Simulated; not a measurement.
# ZrSiO4 (I4_1/amd): Te in place of O

Aim: put Te in place of O into a supercell of ZrSiO4 (I4_1/amd) with 36 atoms, relax the atoms and find what it costs and how the neighbours respond.

Program: an electronic-structure code. Level of theory: DFT PBE, scalar-relativistic, plane waves, PAW. These are calculated values, not measurements.

3 further runs of the same task are left out: 3 set aside as unsound or not needed.

## 1. The starting structure

The cell holds 36 atoms (O23Si6TeZr6): a = 6.678 Å, b = 6.678 Å, c = 10.195 Å, α = 109.12°, β = 109.12°, γ = 90.00°.

The coordinates of this cell stand in the input of its own run.

The host was relaxed before at PBE: a = 6.678 Å, b = 6.678 Å, c = 6.023 Å, α = 90.00°, β = 90.00°, γ = 90.00° (conventional cell), 11.191 Å³/atom.

Places, in fractions of the supercell: Te in place of O at (0.710, 0.893, 0.787). The start keeps the symmetry of the ideal site.

Earlier runs gave the host's free energy in this supercell, -42589.274 eV, its gap, 4.59 eV.

## 2. Charge 0, atoms relaxed

Input file input.yaml:

```yaml
crystal:
  lattice:
    - [0.0, 6.6775195634, 0.0]
    - [6.6775195634, 0.0, 0.0]
    - [-3.3387597817, -3.3387597817, -9.0352120658]
  atoms:
    - { symbol: Zr, position: [0.0, 0.0, 0.0] }
    - { symbol: Zr, position: [0.6666666667, 0.6666666667, 0.3333333333] }
    - { symbol: Zr, position: [0.3333333333, 0.3333333333, 0.6666666667] }
    - { symbol: Zr, position: [0.75, 0.25, 0.5] }
    - { symbol: Zr, position: [0.4166666667, 0.9166666667, 0.8333333333] }
    - { symbol: Zr, position: [0.0833333333, 0.5833333333, 0.1666666667] }
    - { symbol: Si, position: [0.1666666667, 0.1666666667, 0.3333333333] }
    - { symbol: Si, position: [0.8333333333, 0.8333333333, 0.6666666667] }
    - { symbol: Si, position: [0.5, 0.5, 1.0] }
    - { symbol: Si, position: [0.25, 0.75, 0.5] }
    - { symbol: Si, position: [0.9166666667, 0.4166666667, 0.8333333333] }
    - { symbol: Si, position: [0.5833333333, 0.0833333333, 0.1666666667] }
    - { symbol: Te, position: [0.7096850859, 0.8934449824, 0.7868899647] }
    - { symbol: O, position: [0.3763517526, 0.560111649, 0.120223298] }
    - { symbol: O, position: [0.0430184192, 0.2267783157, 0.4535566314] }
    - { symbol: O, position: [0.310111649, 0.9938715455, 0.620223298] }
    - { symbol: O, position: [0.9767783157, 0.6605382121, 0.9535566314] }
    - { symbol: O, position: [0.6434449824, 0.3272048788, 0.2868899647] }
    - { symbol: O, position: [0.310111649, 0.6263517526, 0.620223298] }
    - { symbol: O, position: [0.9767783157, 0.2930184192, 0.9535566314] }
    - { symbol: O, position: [0.6434449824, 0.9596850859, 0.2868899647] }
    - { symbol: O, position: [0.4105382121, 0.2267783157, 0.4535566314] }
    - { symbol: O, position: [0.0772048788, 0.8934449824, 0.7868899647] }
    - { symbol: O, position: [0.7438715455, 0.560111649, 0.120223298] }
    - { symbol: O, position: [0.7732216843, 0.5894617879, 0.5464433686] }
    - { symbol: O, position: [0.439888351, 0.2561284545, 0.879776702] }
    - { symbol: O, position: [0.1065550176, 0.9227951212, 0.2131100353] }
    - { symbol: O, position: [0.3736482474, 0.689888351, 0.379776702] }
    - { symbol: O, position: [0.0403149141, 0.3565550176, 0.7131100353] }
    - { symbol: O, position: [0.7069815808, 0.0232216843, 0.0464433686] }
    - { symbol: O, position: [0.0061284545, 0.689888351, 0.379776702] }
    - { symbol: O, position: [0.6727951212, 0.3565550176, 0.7131100353] }
    - { symbol: O, position: [0.3394617879, 0.0232216843, 0.0464433686] }
    - { symbol: O, position: [0.1065550176, 0.2903149141, 0.2131100353] }
    - { symbol: O, position: [0.7732216843, 0.9569815808, 0.5464433686] }
    - { symbol: O, position: [0.439888351, 0.6236482474, 0.879776702] }
  host:
    lattice:
      - [-3.3387597817, 3.3387597817, 3.0117373553]
      - [3.3387597817, -3.3387597817, 3.0117373553]
      - [3.3387597817, 3.3387597817, -3.0117373553]
    atoms:
      - { symbol: Zr, position: [0.0, 0.0, 0.0] }
      - { symbol: Zr, position: [0.75, 0.25, 0.5] }
      - { symbol: Si, position: [0.5, 0.5, 0.0] }
      - { symbol: Si, position: [0.25, 0.75, 0.5] }
      - { symbol: O, position: [0.1359051565, 0.3196650529, 0.8162401035] }
      - { symbol: O, position: [0.0696650529, 0.7534249494, 0.6837598965] }
      - { symbol: O, position: [0.0696650529, 0.3859051565, 0.3162401035] }
      - { symbol: O, position: [0.5034249494, 0.3196650529, 0.1837598965] }
      - { symbol: O, position: [0.6803349471, 0.4965750506, 0.8162401035] }
      - { symbol: O, position: [0.6140948435, 0.9303349471, 0.6837598965] }
      - { symbol: O, position: [0.2465750506, 0.9303349471, 0.3162401035] }
      - { symbol: O, position: [0.6803349471, 0.8640948435, 0.1837598965] }
basis:
  ecutwfc: 420
  xc_grid: 2
kpoints:
  mp_grid: { grid: [2, 2, 2], shift: [0.0, 0.0, 0.0] }
hamiltonian:
  xc: pbe
scf:
  occupations: { method: gaussian, width: 0.02 }
output:
  forces: true
  stress: false
  eigenvalues: true
  charged_corrections: { defect_position: [0.70968509, 0.89344498, 0.78688996] }
  write_density: true
  write_potential: true
  elf: true
  volumetric_format: npy
relax:
  adjacent_minimum: "off"
  f_tol: 0.03
  max_steps: 40
```

Launch:

```sh
$ dft run input.yaml --threads 8 --pin off --max-ram 16384MiB --backend cpu --events-out ev --progress --plain --runs-dir out
```

Log, shortened:

```text
Warning: RAYON_NUM_THREADS=8 ignored (pool sized by the plan → 8); use --threads N
[...]
Pseudopotentials: kind: paw
Pseudopotential: Zr, paw, valence charge 12, recommended cutoff 420 eV (normal), Zr.paw
Pseudopotential: Si, paw, valence charge 4, recommended cutoff 420 eV (normal), Si.paw
Pseudopotential: Te, paw, valence charge 16, recommended cutoff 420 eV (normal), Te.paw
Pseudopotential: O, paw, valence charge 6, recommended cutoff 420 eV (normal), O.paw
Functional definition: PBE
[...]
Crystal: 36 atoms, lattice volume = 402.873 Å³
Basis set: ecut = 420 eV, 7831 PW (Γ), exchange–correlation on 90×90×144 points (8 copies of the dense FFT grid, shifted against one another)
Bands: 161, of which v1, the nominal top of the filled ones, is band 125 counted from 1 (124 counted from 0)
Symmetry: 2 space group operations
Space group: Cm (ITA 8), of the structure as read, at distance tolerance 7.4e-5 Å
k-points: 6 of 8
[...]
SCF iter   1: F=—  HF=-48978.003727 eV  |F-HF|=—  |Δ(HF+E_count)|=         —  Δρ=5.93e-3  dr2=1.52e-1  ethr=1.77e-3  ⟨swp⟩=6.8  Hψ=4234  notcnv=0  defer=44
[...]
relax step   1: F+E_penalty+E_count = -48977.98072187 eV  Δ(F+E_penalty+E_count) = +0.000e0 eV  max|allowed force component| = 3.662e1 eV/Å  Δτ_max = 0.0000 Å  (6 SCF iters, dr2 threshold 2.25e-5 eV, accepted)
[...]
relax step   5: F+E_penalty+E_count = -48993.06491850 eV  Δ(F+E_penalty+E_count) = -2.349e-1 eV  max|allowed force component| = 6.436e-1 eV/Å  Δτ_max = 0.1027 Å  (5 SCF iters, dr2 threshold 7.86e-5 eV, accepted)
[...]
relax step   9: F+E_penalty+E_count = -48993.34873904 eV  Δ(F+E_penalty+E_count) = -2.984e-2 eV  max|allowed force component| = 2.874e-1 eV/Å  Δτ_max = 0.0650 Å  (5 SCF iters, dr2 threshold 5.64e-5 eV, accepted)
[...]
relax step  13: F+E_penalty+E_count = -48993.38535006 eV  Δ(F+E_penalty+E_count) = +1.522e-2 eV  max|allowed force component| = 5.136e-1 eV/Å  Δτ_max = 0.1311 Å  (5 SCF iters, dr2 threshold 4.48e-5 eV, rejected (line search))
[...]
relax step  16: F+E_penalty+E_count = -48993.41642087 eV  Δ(F+E_penalty+E_count) = -4.225e-3 eV  max|allowed force component| = 2.450e-2 eV/Å  Δτ_max = 0.0221 Å  (4 SCF iters, dr2 threshold 4.31e-5 eV, accepted)
[...]
relax step  17: F+E_penalty+E_count = -48993.41643040 eV  Δ(F+E_penalty+E_count) = -9.523e-6 eV  max|allowed force component| = 2.569e-2 eV/Å  Δτ_max = 0.0000 Å  (4 SCF iters, accepted)
SCF converged after 4 iterations
Free energy (F): -48993.416430 eV
[...]
E sigma→0 (E₀):  -48993.416430 eV
Fermi energy:    11.892424 eV
[...]
--- Forces (eV/Å), atoms counted from 1 ---
  atom   1  Zr    -0.00000000     0.01416593    -0.02436935
  atom   2  Zr     0.00000000     0.01061194     0.00382307
  atom   3  Zr    -0.00000000     0.01922247    -0.00491269
  atom   4  Zr    -0.00000000    -0.01270033    -0.00399700
  atom   5  Zr    -0.00000000    -0.01437972    -0.00957232
  atom   6  Zr     0.00000000    -0.00542441    -0.00552385
  atom   7  Si     0.00000000     0.00249652     0.01960728
  atom   8  Si    -0.00000000     0.00064491     0.01128877
[...]
```

(Continued in part 2 of 2.)

Run times: 4 of the runs behind this (inputs of 12 to 36 atoms) took 7 s to 1.7 min of wall time each, on 8 threads of Arm Neoverse V1. Of these: PBE single point (36 atoms), 7 s; PBE cell relaxation (12 atoms), 23 s; PBE relaxation (36 atoms), 1.7 min. Each time covers all that its run computed. The machines were shared, so the times are rough. The program was a development build.
